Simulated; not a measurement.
Calculated with an electronic-structure code: ZrP₂, vacancy hop by nudged elastic band

input.yaml:

```yaml
crystal:
  lattice:
    - [6.569838, 0.0, 0.0]
    - [0.0, 7.103908, 0.0]
    - [0.0, 0.0, 8.844284]
  atoms:
    - { symbol: Zr, position: [0.2794788, 0.12774239, 0.16271114] }
    - { symbol: Zr, position: [0.22099601, 0.37000352, 0.66383424] }
    - { symbol: Zr, position: [0.77851092, 0.12416326, 0.33515854] }
    - { symbol: Zr, position: [0.71748147, 0.37286803, 0.83558667] }
    - { symbol: P, position: [0.90446789, 0.1261795, 0.64564585] }
    - { symbol: P, position: [0.59465316, 0.37424438, 0.14236515] }
    - { symbol: P, position: [0.40789527, 0.12410668, 0.85522523] }
    - { symbol: P, position: [0.09664802, 0.37960024, 0.35802605] }
    - { symbol: P, position: [0.89105438, 0.1273981, 0.03946323] }
    - { symbol: P, position: [0.39325127, 0.12569616, 0.45968586] }
    - { symbol: P, position: [0.11257003, 0.37518671, 0.96016815] }
    - { symbol: Zr, position: [0.28819478, 0.62129458, 0.16001894] }
    - { symbol: Zr, position: [0.21699921, 0.8709564, 0.66337251] }
    - { symbol: Zr, position: [0.78006991, 0.62617228, 0.33915797] }
    - { symbol: Zr, position: [0.71998934, 0.87438405, 0.83536863] }
    - { symbol: P, position: [0.91016858, 0.62419711, 0.64380876] }
    - { symbol: P, position: [0.59923392, 0.87606784, 0.14719315] }
    - { symbol: P, position: [0.40510658, 0.62127288, 0.85690227] }
    - { symbol: P, position: [0.09476201, 0.87495523, 0.35420618] }
    - { symbol: P, position: [0.89668769, 0.62356887, 0.03631992] }
    - { symbol: P, position: [0.60968543, 0.8722153, 0.53519454] }
    - { symbol: P, position: [0.39242288, 0.62349093, 0.45914739] }
    - { symbol: P, position: [0.10952513, 0.87501633, 0.9603022] }
kpoints:
  mp_grid: { grid: [2, 2, 2] }
magnetization:
  spin_polarized: false
scf:
  occupations: { method: fermi_dirac, width: 0.05 }
hamiltonian:
  pseudopotentials: { kind: paw }
  xc: pbe
basis:
  ecutwfc: 420
neb:
  images: 3
  relax_end_points: true
  climbing: true
  f_tol: 0.1
  max_iterations: 40
  order_check: false
  final_atoms:
    - { symbol: Zr, position: [0.2794788, 0.12774239, 0.16271114] }
    - { symbol: Zr, position: [0.22099601, 0.37000352, 0.66383424] }
    - { symbol: Zr, position: [0.77851092, 0.12416326, 0.33515854] }
    - { symbol: Zr, position: [0.71748147, 0.37286803, 0.83558667] }
    - { symbol: P, position: [0.60929798, 0.37829193, 0.54269722] }
    - { symbol: P, position: [0.59465316, 0.37424438, 0.14236515] }
    - { symbol: P, position: [0.40789527, 0.12410668, 0.85522523] }
    - { symbol: P, position: [0.09664802, 0.37960024, 0.35802605] }
    - { symbol: P, position: [0.89105438, 0.1273981, 0.03946323] }
    - { symbol: P, position: [0.39325127, 0.12569616, 0.45968586] }
    - { symbol: P, position: [0.11257003, 0.37518671, 0.96016815] }
    - { symbol: Zr, position: [0.28819478, 0.62129458, 0.16001894] }
    - { symbol: Zr, position: [0.21699921, 0.8709564, 0.66337251] }
    - { symbol: Zr, position: [0.78006991, 0.62617228, 0.33915797] }
    - { symbol: Zr, position: [0.71998934, 0.87438405, 0.83536863] }
    - { symbol: P, position: [0.91016858, 0.62419711, 0.64380876] }
    - { symbol: P, position: [0.59923392, 0.87606784, 0.14719315] }
    - { symbol: P, position: [0.40510658, 0.62127288, 0.85690227] }
    - { symbol: P, position: [0.09476201, 0.87495523, 0.35420618] }
    - { symbol: P, position: [0.89668769, 0.62356887, 0.03631992] }
    - { symbol: P, position: [0.60968543, 0.8722153, 0.53519454] }
    - { symbol: P, position: [0.39242288, 0.62349093, 0.45914739] }
    - { symbol: P, position: [0.10952513, 0.87501633, 0.9603022] }
```

Launch command:

```bash
dft run input.yaml --threads 4 --pin off --max-ram 8192MiB --backend cpu --events-out ev --progress --plain --runs-dir out
```

Origin of the cell: a database entry, scaled a little.

The cell is 1×2×1 cells of ZrP2 with one P taken out; atom 5 (P) hops into the empty site, 2.79 Å away before the end points are relaxed. All atoms were shaken by about 0.02 Å first.

Output (shortened):

```
Warning: neb: disabling space-group detection — the band's intermediate images generally break the endpoint symmetry, so no spatial operation reduces the k-mesh or symmetrises the density, ex […]
Pseudopotentials: kind: paw
Pseudopotential: Zr, paw, valence charge 12, recommended cutoff 420 eV (normal), Zr.paw
Pseudopotential: P, paw, valence charge 5, recommended cutoff 420 eV (normal), P.paw
Functional definition: PBE
  exchange = pbe_x(kappa = kappa, mu = beta*pi^2/3)
  correlation = pbe_c(beta = beta)
parallel-image band execution: 2 concurrent image workers
NEB image 0
Crystal: 23 atoms, lattice volume = 412.776 Å³
Basis set: ecut = 420 eV, 8003 PW (Γ), exchange–correlation on 90×96×120 points (8 copies of the dense FFT grid, shifted against one another)
Bands: 109, of which v1, the nominal top of the filled ones, is band 86 counted from 1 (85 counted from 0)
[… 6 lines left out …]
Initial density: superposition of atomic densities (neutral atoms: chi_scale 0, normalization atom), corrected by the library's trained network
Functional: x = pbe(κ = 0.804, μ = 0.219515), c = pbe(β = 0.066725)
SCF iter   1: F=—  HF=-44828.272124 eV  Δρ=4.63e-3  dr2=1.09e-1  defer=18
SCF iter   2: F=—  HF=-44828.277406 eV  Δρ=2.62e-3  dr2=3.10e-2  defer=40
SCF iter   3: F=—  HF=-44828.282661 eV  Δρ=4.80e-4  dr2=2.54e-3  defer=40
[… 2 lines left out …]
SCF iter   6: F=—  HF=-44828.282617 eV  Δρ=2.11e-5  dr2=4.31e-6  defer=40
SCF iter   7: F=—  HF=-44828.282617 eV  Δρ=7.13e-6  dr2=5.49e-7  defer=40
SCF iter   8: F=-44828.282617 eV  HF=-44828.282617 eV  Δρ=2.34e-6  dr2=5.99e-8
NEB iter   1: max|band force component| = 1.938e0 eV/Å  barrier→ = 2.1662 eV  barrier← = 1.0408 eV  Δτ_max = 0.1952 Å  (46 SCF iters)
NEB iter   2: max|band force component| = 1.070e0 eV/Å  barrier→ = 2.0406 eV  barrier← = 0.9152 eV  Δτ_max = 0.1176 Å  (26 SCF iters)
NEB iter   3: max|band force component| = 4.485e-1 eV/Å  barrier→ = 1.8198 eV  barrier← = 0.6944 eV  CI = image 2  Δτ_max = 0.1997 Å  (24 SCF iters)
NEB iter   4: max|band force component| = 1.553e-1 eV/Å  barrier→ = 1.8918 eV  barrier← = 0.7664 eV  CI = image 2  Δτ_max = 0.0206 Å  (23 SCF iters)
NEB iter   5: max|band force component| = 9.645e-2 eV/Å  barrier→ = 1.8797 eV  barrier← = 0.7543 eV  CI = image 2  Δτ_max = 0.0383 Å  (19 SCF iters)
NEB iter   6: max|band force component| = 1.356e-1 eV/Å  barrier→ = 1.8732 eV  barrier← = 0.7478 eV  CI = image 2  Δτ_max = 0.0353 Å  (6 SCF iters)
NEB iter   7: max|band force component| = 4.369e-2 eV/Å  barrier→ = 1.8728 eV  barrier← = 0.7473 eV  CI = image 2  Δτ_max = 0.0000 Å  (18 SCF iters)
--- NEB band (5 images, 7 band iterations, 162 SCF iterations, 81 more in tests of the images' electronic states and relaxations of end points) ---
  forward barrier  = 1.872758 eV
  backward barrier = 0.747334 eV
  lagrangian_above_aufbau_ev (what the smearing adds, to first order; not taken off the barriers): saddle image -0.024862 eV, end points -0.024309 and -0.041770 eV
  climbing image's point = of an order that was not read
  energies are F+E_penalty+E_count in eV, relative to image 0
  image     s (Å)  Δ vs image 0  max|band force component| (eV/Å)
      0    0.0000      0.000000                                 —
      1    0.8017      1.018014                          4.369e-2
  *   2    1.6034      1.872758                          1.312e-2
      3    2.2147      1.453417                          4.289e-2
      4    2.8262      1.125423                                 —
```

The converged band:

```
image  path over all atoms (Å)  ΔF (eV)   P x     y  z (Å)
    0                     0.00    0.000  5.91  0.91   5.70
    1                     0.80    1.018  5.40  1.41   5.44
    2                     1.60    1.873  4.88  1.93   5.16
    3                     2.21    1.453  4.42  2.28   4.95
    4                     2.83    1.125  4.03  2.62   4.79
```

Highest image (2), forces in eV/Å:

```xyz
23
Lattice="6.570 0.000 0.000 0.000 7.104 0.000 0.000 0.000 8.844" Properties=species:S:1:pos:R:3:forces:R:3 pbc="T T T" image=2
Zr    1.845    0.861    1.449   -0.006    0.010    0.000
Zr    1.552    2.699    5.837    0.002    0.004   -0.002
Zr    5.127    0.776    2.896    0.012    0.005   -0.004
Zr    4.722    2.791    7.506    0.011    0.002    0.007
P     4.876    1.928    5.156   -0.012   -0.009   -0.002
P     3.910    2.626    1.361    0.006    0.001    0.001
P     2.621    0.904    7.535   -0.003    0.004   -0.001
P     0.661    2.623    3.166    0.000    0.002    0.002
P     5.875    0.937    0.292   -0.001    0.009    0.001
P     2.628    0.843    4.101   -0.004    0.007   -0.005
P     0.727    2.649    8.459    0.000   -0.007    0.006
Zr    1.829    4.421    1.478   -0.008   -0.007   -0.004
Zr    1.513    6.146    5.843    0.004   -0.007    0.000
Zr    5.137    4.379    3.009    0.003   -0.002   -0.005
Zr    4.675    6.224    7.386    0.000    0.006    0.002
P     5.959    4.460    5.712    0.002   -0.004   -0.001
P     3.897    6.123    1.251    0.004   -0.002    0.001
P     2.665    4.437    7.579    0.001    0.001   -0.007
P     0.622    6.222    3.142    0.004   -0.003    0.000
P     5.861    4.537    0.369   -0.006   -0.006   -0.001
P     3.974    6.177    4.755   -0.001   -0.003    0.006
P     2.686    4.363    4.081   -0.008   -0.004    0.003
P     0.696    6.251    8.441    0.000    0.003    0.004
```

Barrier of this path: 1.87 eV forwards, 0.75 eV backwards, after 7 band iterations.

Caveats: no moments, though an odd count or open d shells may carry them; the k mesh is coarse if the cell is a metal; a small cell with a neutral vacancy and no spin, whose shape can make like sites unlike; the cell is held at a rescaled volume, and strain moves barriers; the hop was drawn among near neighbours and need not be the easiest path; few images and a loose tolerance, and neither the top nor the ends were tested for their order.

The run took 2.3 min on 4 threads of Intel(R) Xeon(R) Platinum 8375C CPU @ 2.90GHz (Ice Lake), with other jobs on the host, peak memory 2 GiB, from the program's own first density.
